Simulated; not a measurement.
CrTe2:

```
CELL_PARAMETERS angstrom
3.86326 0.00000 0.00000
-1.93163 3.34568 0.00000
0.00000 0.00000 6.19955
ATOMIC_POSITIONS crystal
Te 0.66667 0.33333 0.74788
Te 0.33333 0.66667 0.25212
Cr 0.00000 0.00000 0.50000
```

The cell is a database's computed one.

- Program: an electronic-structure code
- Task: relaxation of cell and atoms
- Functional: revPBE
- Dispersion: D3(BJ)
- Potentials or basis: built-in PAW
- Cutoff: 420 eV (not typed: the program's choice for these potentials)
- k mesh: 8 × 8 × 5
- Occupations: fermi-dirac, width 0.05 eV
- Spin: collinear spin, ferromagnetic start
- Starting moments: [0.0, 0.0, 3.0] μB

At the start: volume 26.71 Å³/atom.

How do energy, volume and symmetry change on relaxing?

It ends after 6 steps and the volume is 23.18 Å³/atom (-13.2 %); space group P-3m1 (No. 164, to 0.05 Å); moment 2.39 μB per cell.

The path:
| step | energy change (eV) | largest force (eV/Å) | volume (Å³) |
| --- | --- | --- | --- |
| 1 | 0.0000 | 0.0681 | 80.13 |
| 2 | -0.1804 | 0.2974 | 69.26 |
| 3 | -0.1913 | 0.0112 | 69.94 |
| 4 | -0.1930 | 0.0268 | 69.50 |
| 5 | -0.1933 | 0.0001 | 69.54 |
| 6 | -0.1909 | 0.0002 | 69.54 |

Final structure:
```
Te Cr
1.0
     3.72006    0.00000    0.00000
    -1.86003    3.22167    0.00000
     0.00000    0.00000    5.80229
Te Cr
2 1
Direct
  0.66667 0.33333 0.76805
  0.33333 0.66667 0.23195
  0.00000 0.00000 0.50000
```

Caveat: the plane-wave basis is chosen anew once the cell has moved, so the energies of steps on either side of that aren't comparable; a cell with one magnetic atom can't hold antiferromagnetic order, which such compounds often take; the PAW data sets come from PBE, with cores solved anew for the run's functional, which leaves a small shift of forces and pressure.

Run time: the revPBE+D3(BJ) cell relaxation behind this (3 atoms in its input) took 16 s (wall time) on 2 threads of AMD EPYC 9R45 (Zen 5), with a peak memory of 0.56 GiB. Launch command: `dft run input.yaml --threads 2 --pin off --max-ram 5632MiB --backend cpu --events-out ev --progress --plain --runs-dir out`. The host was shared with other jobs. The program was a development build.
